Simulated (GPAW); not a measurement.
# TlCu2S2 (Thalcusite) (I4/mmm) in GPAW: reference runs

Reference runs on TlCu2S2 (Thalcusite): the cell as given.

Program: GPAW 26.7.0. These are calculated values, not measurements. Logs are shortened: lines on timing, memory, paths and dates and some standing lists are left out, and cuts for length are marked. The log counts tension as positive stress, the text compression.

### 1 The structure

The structure is tetragonal, space group I4/mmm (No. 139). Conventional cell: a = 3.777 Å, b = 3.777 Å, c = 13.379 Å, α = 90.00°, β = 90.00°, γ = 90.00°. Tl (site symmetry 4/mmm) is surrounded by 8 S at 3.26 Å. Around Cu (site symmetry -4m2) lie 4 S at 2.39 Å and 4 Cu at 2.67 Å. S (site symmetry 4mm) has 4 Cu at 2.39 Å as nearest neighbours.

### 2 Single point, PBE

run.py

```python
from ase import Atoms
from ase.dft.bandgap import bandgap
from ase.io import write
from ase.units import GPa
from gpaw import GPAW, PW

atoms = Atoms(['Tl', 'Cu', 'Cu', 'S', 'S'],
              cell=[[-1.88855, 1.88855, 6.68955],
                    [1.88855, -1.88855, 6.68955],
                    [1.88855, 1.88855, -6.68955]],
              scaled_positions=[[0.0, 0.0, 0.0],
                                [0.25, 0.75, 0.5],
                                [0.75, 0.25, 0.5],
                                [0.64, 0.64, 0.0],
                                [0.36, 0.36, 0.0]],
              pbc=True)

calc = GPAW(mode=PW(600),
            xc='PBE',
            kpts={'size': (10, 10, 10), 'gamma': True},
            occupations={'name': 'fermi-dirac', 'width': 0.05},
            nbands=42,
            convergence={'density': 1e-05, 'energy': 1e-05},
            maxiter=150,
            txt='gpaw.txt')
atoms.calc = calc
energy = atoms.get_potential_energy()
forces = atoms.get_forces()
stress = atoms.get_stress()
calc.write('gs.gpw')
write('result.traj', atoms)
print(f'Energy: {energy:.6f} eV')
print('Forces (eV/A):')
print(forces.round(4))
print('Stress (GPa):', (stress / GPa).round(3))
print('Fermi level:', round(calc.get_fermi_level(), 4), 'eV')
print(f'Gap: {bandgap(calc)[0]:.4f} eV, direct: {bandgap(calc, direct=True)[0]:.4f} eV')
```

Potentials or basis: GPAW PAW data sets (gpaw-data 1.2.1), pw.

On the command line:

```console
$ OMP_NUM_THREADS=1 python run.py
```

gpaw.txt:

```text
__  _  _
 | _ |_)|_||  |
 |__||  | ||/\| - 26.7.0

Input parameters:
  mode=PW(ecut=600.0),
  convergence={'density': 1e-05, 'energy': 1e-05},
  kpts=MonkhorstPack(size=(10, 10, 10), gamma=True),
  maxiter=150,
  nbands=42,
  occupations=Occupations(name='fermi-dirac', width=0.05),
  xc=XC(name='PBE')

Diagonalizing LCAO Hamiltonian
Converting LCAO to pw mode

       S

       SCu
            Cu

       Tl

Atoms  # Å, Bohr magnetons
|   | symbol |         x |         y |        z |    initial magnetic moments |
|---|--------|-----------|-----------|----------|-----------------------------|
| 0 |     Tl |  0.000000 |  0.000000 | 0.000000 | ( 0.0000,  0.0000,  0.0000) |
| 1 |     Cu |  1.888550 |  0.000000 | 3.344775 | ( 0.0000,  0.0000,  0.0000) |
| 2 |     Cu |  0.000000 |  1.888550 | 3.344775 | ( 0.0000,  0.0000,  0.0000) |
| 3 |      S |  0.000000 | -0.000000 | 8.562624 | ( 0.0000,  0.0000,  0.0000) |
| 4 |      S | -0.000000 |  0.000000 | 4.816476 | ( 0.0000,  0.0000,  0.0000) |

Unit cell  # Å
| periodic |         x |         y |         z |  lengths |     angles |
|----------|-----------|-----------|-----------|----------|------------|
|      yes | -1.888550 |  1.888550 |  6.689550 | 7.203008 | 149.600012 |
|      yes |  1.888550 | -1.888550 |  6.689550 | 7.203008 | 149.600012 |
|      yes |  1.888550 |  1.888550 | -6.689550 | 7.203008 |  43.528861 |

Number of symmetries: 16
Symmetry operations  # r_c * U_cc + t_c -> r_c
|    | kind |            matrix            |
|----|------|------------------------------|
|  0 |  σ   |  1, 1, 1,  0, 0,-1,  0,-1, 0 |
|  1 |  C4  |  1, 1, 1,  0, 0,-1, -1, 0, 0 |
|  2 |  E   |  1, 0, 0,  0, 1, 0,  0, 0, 1 |
|  3 |  σ   |  1, 0, 0,  0, 1, 0, -1,-1,-1 |
|  4 |  σ   |  0, 1, 0,  1, 0, 0,  0, 0, 1 |
|  5 |  C2  |  0, 1, 0,  1, 0, 0, -1,-1,-1 |
|  6 |  C2  |  0, 0, 1, -1,-1,-1,  1, 0, 0 |
|  7 |  S4  |  0, 0, 1, -1,-1,-1,  0, 1, 0 |
|  8 |  C4  |  0, 0,-1,  1, 1, 1,  0,-1, 0 |
|  9 |  σ   |  0, 0,-1,  1, 1, 1, -1, 0, 0 |
| 10 |  σ   |  0,-1, 0, -1, 0, 0,  1, 1, 1 |
| 11 |  C2  |  0,-1, 0, -1, 0, 0,  0, 0,-1 |
| 12 |  C2  | -1, 0, 0,  0,-1, 0,  1, 1, 1 |
| 13 |  i   | -1, 0, 0,  0,-1, 0,  0, 0,-1 |
| 14 |  S4  | -1,-1,-1,  0, 0, 1,  1, 0, 0 |
| 15 |  C2  | -1,-1,-1,  0, 0, 1,  0, 1, 0 |

BZ-sampling:
  Number of BZ points: 1000
  Number of IBZ points: 102

  Monkhorst-Pack size: [10, 10, 10]
  Monkhorst-Pack shift: [0.05, 0.05, 0.05]

K-points  # in reciprocal-cell coordinates
|     |                                coordinates |     weight |
|-----|--------------------------------------------|------------|
|   0 | (  0.00000000,   0.00000000,   0.00000000) | 0.00100000 |
|   1 | (  0.10000000,  -0.10000000,   0.00000000) | 0.00400000 |
|   2 | (  0.10000000,  -0.10000000,   0.10000000) | 0.00400000 |
|   3 | (  0.10000000,   0.00000000,   0.00000000) | 0.00800000 |
|   4 | (  0.10000000,   0.10000000,  -0.10000000) | 0.00200000 |
|   5 | (  0.20000000,  -0.20000000,   0.00000000) | 0.00400000 |
|   6 | (  0.20000000,  -0.20000000,   0.10000000) | 0.00800000 |
|   7 | (  0.20000000,  -0.20000000,   0.20000000) | 0.00400000 |
|   8 | (  0.20000000,  -0.10000000,   0.00000000) | 0.01600000 |
|   9 | (  0.20000000,  -0.10000000,   0.10000000) | 0.00800000 |
| ... |                                            |            |
| 101 | (  0.50000000,   0.50000000,   0.50000000) | 0.00100000 |

Plane wave coefficients: 3213
Cutoff: 600.0 eV

Spin-components: 1 (collinear spins)
Bands:           42
Projectors:      28
Spin-degeneracy: 2
Datatype:        complex128

Parallelization:
  kpt:    1
  domain: 1
  band:   1

Density:
  Valence electrons: 47.0
  Components: 1
  Grid points: [42 42 42]
  Charge: 0.0  # |e|

Potential:
  Grid points: [42 42 42]

species:
  Tl:
    name:    Thallium
    Z:       81.0
    valence: 13
    core:    68
    charge:  0.0  # [|e|]
    compensation charges:
      type: gauss
      rc: 0.38  # [Å]
      lmax: 2
    cutoffs:
      filter: 2.11  # [Å]
      core: 2.55  # [Å]
    projectors
    | kind |    occ | energy [eV] | rcut [Å] |
    |------|--------|-------------|----------|
    |   6s |  2.000 |      -9.493 |    1.212 |
    |   6p |  1.000 |      -2.379 |    1.270 |
    |   5d | 10.000 |     -15.517 |    1.191 |
    |    s |        |      17.718 |    1.212 |
    |    p |        |      24.832 |    1.270 |
    |    d |        |      11.695 |    1.191 |

    Using partial waves for Tl as LCAO basis

  Cu:
    name:    Copper
    Z:       29.0
    valence: 11
    core:    18
    charge:  0.0  # [|e|]
    compensation charges:
      type: gauss
      rc: 0.33  # [Å]
      lmax: 2
    cutoffs:
      filter: 2.06  # [Å]
      core: 2.43  # [Å]
    projectors
    | kind |    occ | energy [eV] | rcut [Å] |
    |------|--------|-------------|----------|
    |   4s |  1.000 |      -4.609 |    1.164 |
    |   4p |  0.000 |      -0.698 |    1.164 |
    |   3d | 10.000 |      -5.039 |    1.058 |
    |    s |        |      22.603 |    1.164 |
    |    p |        |      26.513 |    1.164 |
    |    d |        |      22.172 |    1.058 |

    Using partial waves for Cu as LCAO basis

  S:
    name:    Sulfur
    Z:       16.0
    valence: 6
    core:    10
    charge:  0.0  # [|e|]
    compensation charges:
      type: gauss
      rc: 0.24  # [Å]
      lmax: 2
    cutoffs:
      filter: 1.77  # [Å]
      core: 1.66  # [Å]
    projectors
    | kind |    occ | energy [eV] | rcut [Å] |
    |------|--------|-------------|----------|
    |   3s |  2.000 |     -17.254 |    0.974 |
    |   3p |  4.000 |      -7.008 |    0.979 |
    |    s |        |       9.957 |    0.974 |
    |    p |        |      20.203 |    0.979 |
    |    d |        |       0.000 |    0.900 |

    Using partial waves for S as LCAO basis

Reference energy: -661803.123749  # eV

eigensolver:
  PPCG
  Converge bands: occupied
  niter=2

density mixing:
  MSR1-Mixer
  Pratt-step length: 0.05
  Maximum mixing coefficient: 0.75
  Old densities: 10
  SVD Regularization: 0.005
  Good broyden scale: 1.0
  Trust region scale: 1.0
  Backstep threshold: 4.0
  History deletion threshold: 6.0
  Fourier metric: weight=20.0, sigma=0.015

occupation numbers:
  Fermi-Dirac:
    width: 0.0500  # eV

poisson solver:
  ecut: 4800.0  # eV

xc functional:
  name: PBE with 2 nearest neighbor stencil

convergence criteria:
- Maximum integral of absolute [dens]ity change: 1e-05 electrons / valence electron
- Maximum [total energy] change in last 3 cyles: 1e-05 eV / valence electron
- Maximum integral of absolute [eigenst]ate change: 4e-08 eV^2 / valence electron
maximum number of iterations: 150

SCF iterations
|iter     | |      energy | eigst |  dens |
|---------|-|-------------|-------|-------|
|iter:   1| |  -21.519248 | +0.42 |       |
|iter:   2| |  -20.586737 | -1.27 | -1.10 |
|iter:   3| |  -19.314740 | -1.40 | -1.19 |
|iter:   4| |  -19.265274 | -3.00 | -1.67 |
|iter:   5| |  -19.242048 | -3.40 | -1.81 |
|iter:   6| |  -19.238843 | -4.23 | -2.25 |
|iter:   7| |  -19.238864 | -5.71 | -3.15 |
|iter:   8| |  -19.238890c| -6.27 | -3.49 |
|iter:   9| |  -19.238889c| -7.27 | -4.15 |
|iter:  10| |  -19.238889c| -7.92c| -4.84 |
|iter:  11| |  -19.238889c| -8.30c| -5.30c|

Converged in 11 steps
Energy contributions relative to reference atoms: (reference = -661803.123749)

Energy contributions:
  Kinetic:          -0.216954
  Coulomb:          -4.593306
  Zero:              0.305344
  External:          0.000000
  Xc:              -14.720059
  Entropy:          -0.027827
  Spinorbit:         0.000000
  ----------------------------
  Free energy:     -19.252803
  Extrapolated:    -19.238889

dipole moment: (-19.938806, -19.938806, 15.251072)  # |e|*Ang

Fermi level: 6.016
Eigenvalues  # (at kpt = [0.000, 0.000, 0.000])
| band index |      eig [eV] | occ [0-2] |
|------------|---------------|-----------|
|          0 |        -7.604 |     2.000 |
|        ... |               |           |
|         14 |         2.930 |     2.000 |
|         15 |         3.917 |     2.000 |
|         16 |         4.100 |     2.000 |
|         17 |         4.381 |     2.000 |
|         18 |         4.726 |     2.000 |
|         19 |         4.726 |     2.000 |
|         20 |         4.804 |     2.000 |
|         21 |         5.750 |     1.990 |
|         22 |         6.020 |     0.964 |
|         23 |         6.020 |     0.964 |
|         24 |         8.322 |     0.000 |
|         25 |        10.365 |     0.000 |
|         26 |        10.639 |     0.000 |
|         27 |        11.436 |     0.000 |
|         28 |        12.192 |     0.000 |
|         29 |        12.192 |     0.000 |
|        ... |               |           |
|         41 |        19.911 |     0.000 |

No gap
No difference between direct/indirect transitions

Forces  # eV/Ang
|       x |       y |        z |
|---------|---------|----------|
| 0.00000 | 0.00000 | -0.00000 |  # Tl   0
| 0.00000 | 0.00000 |  0.00000 |  # Cu   1
| 0.00000 | 0.00000 |  0.00000 |  # Cu   2
| 0.00000 | 0.00000 |  0.61128 |  # S    3
| 0.00000 | 0.00000 | -0.61128 |  # S    4

Stress tensor  # eV/Ang^3
|         x |         y |        z |
|-----------|-----------|----------|
| -0.000081 |  0.000000 | 0.000000 |
|  0.000000 | -0.000081 | 0.000000 |
|  0.000000 |  0.000000 | 0.001584 |

# Writing to gs.gpw (mode='')
```

Run time: 9.1 min. Hardware: 1 thread of Intel Xeon Platinum 8375C at 2.90GHz (Ice Lake), shared host; peak memory 0.54 GiB.

Results:

- Free energy: -19.2528 eV
- Pressure: -0.1 GPa
- Largest force: 0.611 eV/Å
- Band gap on the k mesh: none (metal or under the smearing width)

Forces on the atoms (eV/Å):
```
Tl   0.000  0.000  0.000
Cu   0.000  0.000  0.000
Cu   0.000  0.000  0.000
S    0.000  0.000  0.611
S    0.000  0.000 -0.611
```

Caveat: with these Cu and Au data sets, volumes or pressures lay over 1.5 % or 2 GPa off other programs in two to four cells of ten; the run has no spin polarisation; the program warned that so skewed a cell can give wrong results. Spin-orbit coupling is left out, which matters for the levels of Tl.
